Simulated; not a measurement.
# Varying the input for CrIr3

The reference input for the program (plane-wave DFT with PAW):

```yaml
crystal:
  lattice:
    - [3.8141374133, 0.0, 0.0]
    - [0.0, 3.8141374133, 0.0]
    - [0.0, 0.0, 3.8141374133]
  atoms:
    - { symbol: Cr, position: [0.0, 0.0, 0.0], spin: -3.0 }
    - { symbol: Ir, position: [0.0, 0.5, 0.5], spin: 1.0 }
    - { symbol: Ir, position: [0.5, 0.5, 0.0], spin: 1.0 }
    - { symbol: Ir, position: [0.5, 0.0, 0.5], spin: 1.0 }
basis:
  ecutwfc: 420
kpoints:
  mp_grid: { grid: [4, 4, 4] }
hamiltonian:
  xc: pbe
scf:
  occupations: { method: gaussian, width: 0.1 }
  lower_state_search: "off"
output:
  forces: true
  stress: true
  eigenvalues: true
  populations: true
magnetization:
  spin_polarized: true
```

Command:

```bash
dft run input.yaml --threads 1 --pin off --max-ram 1331MiB --backend cpu --events-out ev --progress --plain --runs-dir out
```

The run converges in 17 SCF iterations on 10 irreducible k-points: pressure 0.99 GPa, no gap, cell moment -0.95 μB. It warns that the starting moments were lost.

These settings were drawn at random to show what each does; none of the numbers is a converged property of the crystal. Each trial's input is given as a difference from the reference's; energies are extrapolated to zero smearing where there is one, and pressure is positive in compression.

Trial 1:

```diff
 crystal:
   atoms:
-    - { symbol: Cr, position: [0.0, 0.0, 0.0], spin: -3.0 }
-    - { symbol: Ir, position: [0.0, 0.5, 0.5], spin: 1.0 }
-    - { symbol: Ir, position: [0.5, 0.5, 0.0], spin: 1.0 }
-    - { symbol: Ir, position: [0.5, 0.0, 0.5], spin: 1.0 }
+    - { symbol: Cr, position: [0.0, 0.0, 0.0], spin: -1.77 }
+    - { symbol: Ir, position: [0.0, 0.5, 0.5], spin: 0.24 }
+    - { symbol: Ir, position: [0.5, 0.5, 0.0], spin: 0.24 }
+    - { symbol: Ir, position: [0.5, 0.0, 0.5], spin: 0.24 }
 kpoints:
-  mp_grid: { grid: [4, 4, 4] }
+  mp_grid: { grid: [2, 2, 2] }
 scf:
+  mixing: { algorithm: broyden, globalisation: backtrack }
+  initial_density: { chi_scale: 0, normalization: atom }
+  max_iter: 63
```

The run converges in 23 SCF iterations on 4 irreducible k-points: energy 102 meV per atom below the reference, pressure 0.39 GPa, no gap, cell moment -2.56 μB. It warns that the state wasn't tested for a lower one.

Trial 2 (volume scaled):

```diff
 crystal:
   lattice:
-    - [3.8141374133, 0.0, 0.0]
-    - [0.0, 3.8141374133, 0.0]
-    - [0.0, 0.0, 3.8141374133]
+    - [3.7095874298, 0.0, 0.0]
+    - [0.0, 3.7095874298, 0.0]
+    - [0.0, 0.0, 3.7095874298]
   atoms:
-    - { symbol: Cr, position: [0.0, 0.0, 0.0], spin: -3.0 }
-    - { symbol: Ir, position: [0.0, 0.5, 0.5], spin: 1.0 }
-    - { symbol: Ir, position: [0.5, 0.5, 0.0], spin: 1.0 }
-    - { symbol: Ir, position: [0.5, 0.0, 0.5], spin: 1.0 }
+    - { symbol: Cr, position: [0.0, 0.0, 0.0], spin: -1.77 }
+    - { symbol: Ir, position: [0.0, 0.5, 0.5], spin: 0.24 }
+    - { symbol: Ir, position: [0.5, 0.5, 0.0], spin: 0.24 }
+    - { symbol: Ir, position: [0.5, 0.0, 0.5], spin: 0.24 }
-basis:
-  ecutwfc: 420
+basis: {}
 kpoints:
-  mp_grid: { grid: [4, 4, 4] }
+  mp_grid: { kspacing: 0.79 }
 scf:
+  max_iter: 30
+  convergence: { dr2_threshold: "1e-9 eV" }
```

The run converges in 19 SCF iterations on 4 irreducible k-points: energy 162 meV per atom above the reference, pressure 36.03 GPa, no gap, cell moment -0.67 μB. It warns that the SCF threshold is loose for the stress.

Trial 3:

```diff
 crystal:
   atoms:
-    - { symbol: Cr, position: [0.0, 0.0, 0.0], spin: -3.0 }
-    - { symbol: Ir, position: [0.0, 0.5, 0.5], spin: 1.0 }
-    - { symbol: Ir, position: [0.5, 0.5, 0.0], spin: 1.0 }
-    - { symbol: Ir, position: [0.5, 0.0, 0.5], spin: 1.0 }
+    - { symbol: Cr, position: [0.0, 0.0, 0.0], spin: -1.77 }
+    - { symbol: Ir, position: [0.0, 0.5, 0.5], spin: 0.24 }
+    - { symbol: Ir, position: [0.5, 0.5, 0.0], spin: 0.24 }
+    - { symbol: Ir, position: [0.5, 0.0, 0.5], spin: 0.24 }
 basis:
-  ecutwfc: 420
+  ecutwfc: 470
+  ecutrho_ratio: 6
 kpoints:
-  mp_grid: { grid: [4, 4, 4] }
+  mp_grid: { grid: [1, 1, 1] }
 scf:
-  occupations: { method: gaussian, width: 0.1 }
+  occupations: { method: methfessel_paxton, width: 0.054 }
```

The run converges in 46 SCF iterations on 1 irreducible k-point: energy 3.72 eV per atom above the reference, pressure 68.42 GPa, cell moment -9.00 μB. It warns that the starting moments were lost; that the state wasn't tested for a lower one.

Trial 4:

```diff
 crystal:
   atoms:
-    - { symbol: Cr, position: [0.0, 0.0, 0.0], spin: -3.0 }
-    - { symbol: Ir, position: [0.0, 0.5, 0.5], spin: 1.0 }
-    - { symbol: Ir, position: [0.5, 0.5, 0.0], spin: 1.0 }
-    - { symbol: Ir, position: [0.5, 0.0, 0.5], spin: 1.0 }
+    - { symbol: Cr, position: [0.0, 0.0, 0.0], spin: -1.77 }
+    - { symbol: Ir, position: [0.0, 0.5, 0.5], spin: 0.24 }
+    - { symbol: Ir, position: [0.5, 0.5, 0.0], spin: 0.24 }
+    - { symbol: Ir, position: [0.5, 0.0, 0.5], spin: 0.24 }
 kpoints:
-  mp_grid: { grid: [4, 4, 4] }
+  mp_grid: { grid: [1, 3, 2] }
```

The run converges in 17 SCF iterations on 4 irreducible k-points: energy 153 meV per atom below the reference, pressure 3.94 GPa, no gap, cell moment -2.08 μB. It warns that the mesh lowers the symmetry.

Trial 5:

```diff
 crystal:
   atoms:
-    - { symbol: Cr, position: [0.0, 0.0, 0.0], spin: -3.0 }
-    - { symbol: Ir, position: [0.0, 0.5, 0.5], spin: 1.0 }
-    - { symbol: Ir, position: [0.5, 0.5, 0.0], spin: 1.0 }
-    - { symbol: Ir, position: [0.5, 0.0, 0.5], spin: 1.0 }
+    - { symbol: Cr, position: [0.0, 0.0, 0.0], spin: -1.77 }
+    - { symbol: Ir, position: [0.0, 0.5, 0.5], spin: 0.24 }
+    - { symbol: Ir, position: [0.5, 0.5, 0.0], spin: 0.24 }
+    - { symbol: Ir, position: [0.5, 0.0, 0.5], spin: 0.24 }
 kpoints:
-  mp_grid: { grid: [4, 4, 4] }
+  mp_grid: { grid: [1, 1, 1] }
 scf:
+  n_extra_bands: 2.5
+  max_iter: 87
 output:
-  forces: true
+  forces: false
+  dos: { method: smearing }
```

The program refuses the input:

```text
Error: YAML parse error: error: line 20 column 18: invalid u64
```

Next try, with these keys changed back:

```diff
 scf:
-  n_extra_bands: 2.5
```

The run converges in 25 SCF iterations on 1 irreducible k-point: energy 3.71 eV per atom above the reference, pressure 68.61 GPa, cell moment -9.00 μB. It warns that the starting moments were lost.

Trial 6:

```diff
 crystal:
   atoms:
-    - { symbol: Cr, position: [0.0, 0.0, 0.0], spin: -3.0 }
-    - { symbol: Ir, position: [0.0, 0.5, 0.5], spin: 1.0 }
-    - { symbol: Ir, position: [0.5, 0.5, 0.0], spin: 1.0 }
-    - { symbol: Ir, position: [0.5, 0.0, 0.5], spin: 1.0 }
+    - { symbol: Cr, position: [0.0, 0.0, 0.0], spin: 0.5 }
+    - { symbol: Ir, position: [0.0, 0.5, 0.5], spin: 0.5 }
+    - { symbol: Ir, position: [0.5, 0.5, 0.0], spin: 0.5 }
+    - { symbol: Ir, position: [0.5, 0.0, 0.5], spin: 0.5 }
 basis:
-  ecutwfc: 420
+  ecutwfc: "12 Ha"
+  ecutrho_ratio: 4
 kpoints:
-  mp_grid: { grid: [4, 4, 4] }
+  mp_grid: { kspacing: 0.65 }
 scf:
-  occupations: { method: gaussian, width: 0.1 }
+  occupations: { method: methfessel_paxton, width: "0.005 Ry" }
 magnetization:
+  magnetic_field: 300
```

The run converges in 27 SCF iterations on 4 irreducible k-points: pressure 2.16 GPa, no gap, cell moment 1.78 μB (in the typed magnetic field). It warns that the cutoff lies under the recommended one, 420 eV for these potentials; that the state wasn't tested for a lower one.

Trial 7:

```diff
 crystal:
   atoms:
-    - { symbol: Cr, position: [0.0, 0.0, 0.0], spin: -3.0 }
-    - { symbol: Ir, position: [0.0, 0.5, 0.5], spin: 1.0 }
-    - { symbol: Ir, position: [0.5, 0.5, 0.0], spin: 1.0 }
-    - { symbol: Ir, position: [0.5, 0.0, 0.5], spin: 1.0 }
+    - { symbol: Cr, position: [0.0, 0.0, 0.0] }
+    - { symbol: Ir, position: [0.0, 0.5, 0.5] }
+    - { symbol: Ir, position: [0.5, 0.5, 0.0] }
+    - { symbol: Ir, position: [0.5, 0.0, 0.5] }
 basis:
-  ecutwfc: 420
+  ecutwfc: "42 Ry"
 kpoints:
-  mp_grid: { grid: [4, 4, 4] }
+  mp_grid: { kspacing: 1.3 }
 scf:
-  occupations: { method: gaussian, width: 0.1 }
-  lower_state_search: "off"
+  occupations: { method: gaussian, width: 0.057 }
 output:
-  populations: true
```

The run converges in 16 SCF iterations on 4 irreducible k-points: energy 104 meV per atom below the reference, pressure 0.25 GPa, no gap, cell moment 2.52 μB. It warns that no starting moments were given.

Trial 8 (origin moved):

```diff
 crystal:
   atoms:
-    - { symbol: Cr, position: [0.0, 0.0, 0.0], spin: -3.0 }
-    - { symbol: Ir, position: [0.0, 0.5, 0.5], spin: 1.0 }
-    - { symbol: Ir, position: [0.5, 0.5, 0.0], spin: 1.0 }
-    - { symbol: Ir, position: [0.5, 0.0, 0.5], spin: 1.0 }
+    - { symbol: Cr, position: [0.626, 0.405, 0.973], spin: -1.77 }
+    - { symbol: Ir, position: [0.626, 0.905, 1.473], spin: 0.24 }
+    - { symbol: Ir, position: [1.126, 0.905, 0.973], spin: 0.24 }
+    - { symbol: Ir, position: [1.126, 0.405, 1.473], spin: 0.24 }
 kpoints:
-  mp_grid: { grid: [4, 4, 4] }
+  mp_grid: { grid: [1, 1, 1] }
 scf:
+  mixing: { beta: 0.27, ndim: 20, q_tf: 1.5 }
+  initial_density: { chi_scale: 0, normalization: atom }
+  max_iter: 95
```

The run converges in 36 SCF iterations on 1 irreducible k-point: energy 3.71 eV per atom above the reference, pressure 68.61 GPa, cell moment -9.00 μB. It warns that the starting moments were lost.

Cost: 9 of the runs behind this (PBE single point; inputs of 4 atoms) needed 10 to 22 s of wall time each (median 12 s), on one thread (processor not recorded). The program was a development build.
